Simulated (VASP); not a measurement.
Runs of VASP 6.6.1 on TaP. Symmetry: I4_1md, No. 109, tetragonal system. Conventional cell: a = 3.325 Å, b = 3.325 Å, c = 11.401 Å, α = 90.00°, β = 90.00°, γ = 90.00°. Ta (site symmetry 2mm) is surrounded by 6 P at 2.53 to 2.54 Å. P (site symmetry 2mm) has 6 Ta at 2.53 to 2.54 Å as nearest neighbours. The cell is a database's computed one.

| task | level | potentials or basis | spin | cell | k mesh | cutoff (eV) | smearing | mesh quality | gap on the mesh (eV) | pressure (GPa) | relaxed volume (Å³/atom) | largest force (eV/Å) |
| --- | --- | --- | --- | --- | --- | --- | --- | --- | --- | --- | --- | --- |
| relaxation of cell and atoms | LDA | VASP PAW LDA potentials, release 64 (Ta_pv, P) | off | relaxed | 11 × 11 × 11 | 600 | fermi-dirac 0.05 eV | not flagged | none | 0.0 | (a) | - |
| relaxation of cell and atoms | PBE | VASP PAW PBE potentials, release 64 (Ta_pv, P) | off | relaxed | 11 × 11 × 11 | 600 | fermi-dirac 0.05 eV | not flagged | none | 0.0 | (b) | 0.01 |
| single point | PBE | VASP PAW PBE potentials, release 64 (Ta_pv, P) | off | as given | 11 × 11 × 11 | 520 | gaussian 0.025 eV | not flagged | none | 1.8 | - | 0.01 |
| single point | PBE | VASP PAW PBE potentials, release 64 (Ta_pv, P) | off | as given | 11 × 11 × 11 | 520 | gaussian 0.028 eV | not flagged | none | 1.8 | - | 0.01 |
| single point | PBE | VASP PAW PBE potentials, release 64 (Ta_pv, P) | off | as given | 11 × 11 × 11 | 520 | gaussian 0.011 eV | not flagged | none | 1.8 | - | 0.01 |
| relaxation of cell and atoms | PBEsol+D4 | VASP PAW PBE potentials, release 64 (Ta_pv, P) | off | relaxed | 11 × 11 × 11 | 600 | fermi-dirac 0.05 eV | not flagged | none | -0.1 | 15.31 | 0.01 |
| band structure | PBE | VASP PAW PBE potentials, release 64 (Ta_pv, P) | off | as given | 11 × 11 × 11 | 520 | fermi-dirac 0.05 eV | not flagged | - | 1.8 | - | 0.01 |
| relaxation of cell and atoms | PBEsol+rVV10 | VASP PAW PBE potentials, release 64 (Ta_pv, P) | off | relaxed | 11 × 11 × 11 | 600 | fermi-dirac 0.05 eV | not flagged | none | 0.0 | 15.44 | - |
| band structure | PBE | VASP PAW PBE potentials, release 64 (Ta_pv, P) | SOC, no magnetisation | as given | 6 × 6 × 6 | 520 | fermi-dirac 0.05 eV | coarse | - | 2.2 | - | 0.02 |
| band structure | PBEsol | VASP PAW PBE potentials, release 64 (Ta_pv, P) | off | as given | 11 × 11 × 11 | 520 | fermi-dirac 0.05 eV | not flagged | - | -3.8 | - | 0.01 |

Fill in the values left out.

(a) 15.22; (b) 15.89.

Caveats: some runs use coarse meshes; the PAW data sets were made with another functional, which shifts forces and pressure a little (some runs); pairwise dispersion overbinds metals, which lowers pressure and volume (some runs); spin-orbit coupling is left out, which moves the levels of the heavy elements (some runs).

A k mesh can miss the band edges, and rows without SOC leave out spin-orbit coupling on Ta.

A gap of «none» marks a metal or a gap under the smearing width.

Cost: 10 timed runs behind this (inputs of 4 atoms) took 2.7 to 38 min of wall time each (median 9.7 min), on one MPI rank of various Intel Xeon processors. Of these: PBE single point (3 runs), 2.7 to 5.6 min each; PBEsol band structure, 6.3 min; PBE band structure, 7.7 min; PBEsol+D4 cell relaxation, 17 min; PBE band structure with spin-orbit coupling, 18 min; LDA cell relaxation, 38 min. Launch command of the longest: `mpirun -np 1 vasp_std > vasp.out`. Each time covers all that its run computed. The hosts were shared with other jobs.
